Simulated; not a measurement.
Clamped-ion strain scan in W$_{3}$O$_{8}$

These are results of DFT PBEsol, scalar-relativistic, plane waves, PAW, not measurements. The runs took a 420 eV cutoff, a Γ-centred 8×8×10 mesh and Gaussian smearing (0.15 eV). Spin–orbit coupling is left out, which can shift energies with elements as heavy as these. No spin polarisation. Energies are free energies at this smearing, counted from the undisturbed cell; pressure is positive in compression.

Reference structure (relaxed at this level; it needn't be the usual structure):

```xyz
11
Lattice="3.2408 -5.1041 0.0000 3.2408 5.1041 0.0000 0.0000 0.0000 3.7819" Properties=species:S:1:pos:R:3 pbc="T T T"
W     0.0000    0.0000    0.0000
W     3.2408   -1.8947    0.0000
W     3.2408    1.8947    0.0000
O     3.2408    0.0000    0.0000
O     0.0000    0.0000    1.8909
O     3.2408   -1.9516    1.8909
O     3.2408    1.9516    1.8909
O     1.2257    1.5008    0.0000
O     5.2559   -1.5008    0.0000
O     1.2257   -1.5008    0.0000
O     5.2559    1.5008    0.0000
```

The cell is strained by ε times the Voigt pattern (1, -1, 0, 0, 0, 0) (xx, yy, zz, yz, xz, xy; engineering shear) with fractional coordinates fixed. The cell is metallic on the mesh throughout.

```tsv
ε	ΔE (meV/atom)	stress summed along the pattern (GPa, tension positive)	pressure (GPa)
-0.0200	7.3	-10.34	-0.7
-0.0150	4.1	-7.84	-0.6
-0.0100	?	?	-0.4
-0.0050	0.4	-2.56	-0.2
0.0000	0.0	0.24	0.0
0.0050	?	3.16	?
0.0100	2.3	6.19	0.7
0.0150	?	?	1.1
0.0175	6.8	10.90	1.3
0.0200	8.9	12.51	1.6
```

Question: Give the withheld values.

Answer: ΔE (meV/atom) at ε = -0.0100: 1.8; stress summed along the pattern (GPa, tension positive) at ε = -0.0100: -5.25; ΔE (meV/atom) at ε = 0.0050: 0.6; pressure (GPa) at ε = 0.0050: 0.3; ΔE (meV/atom) at ε = 0.0150: 5.0; stress summed along the pattern (GPa, tension positive) at ε = 0.0150: 9.31.

Cost: 10 runs of about 12 core-minutes in all, on Arm Neoverse V2 (shared hosts).